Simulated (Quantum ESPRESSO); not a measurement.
Crystal: SiC (Moissanite 3C).

```
Si C
1.0
     0.00000    2.17900    2.17900
     2.17900    0.00000    2.17900
     2.17900    2.17900    0.00000
Si C
1 1
Direct
  0.00000 0.00000 0.00000
  0.75000 0.75000 0.75000
```

Base run:

- Program: Quantum ESPRESSO 7.5
- Functional: WC
- Potentials or basis: GBRV 1.5 PBE
- Cutoff: 612 eV
- Density cutoff: 4898 eV
- k mesh: 8 × 8 × 8, shifted
- Occupations: fermi-dirac, width 0.05 eV
- Spin: no spin polarisation

Its results: pressure 1.0 GPa; electronic dielectric tensor (diagonal) 7.05.

Problem. After a change of settings the same cell gave: pressure 8.8 GPa; electronic dielectric tensor (diagonal) 6.67. Which change was it?
A. functional from WC to AM05
B. functional from WC to PBE
C. functional from WC to BLYP
D. functional from WC to LDA; potentials or basis from GBRV 1.5 PBE to GBRV 1.5 LDA

Solution. C.

BLYP binds less tightly than WC, so the same cell stands under more pressure.

Caveats: the potentials were made for another functional, which shifts forces and pressure; the cell is more than 3 GPa from zero pressure, which shifts response properties (some runs).

Time and hardware: 6 timed runs behind this (inputs of 2 atoms) took 40 to 44 s of wall time each (median 42 s), on one thread of Arm Neoverse V1. The hosts were shared, so the times are rough.
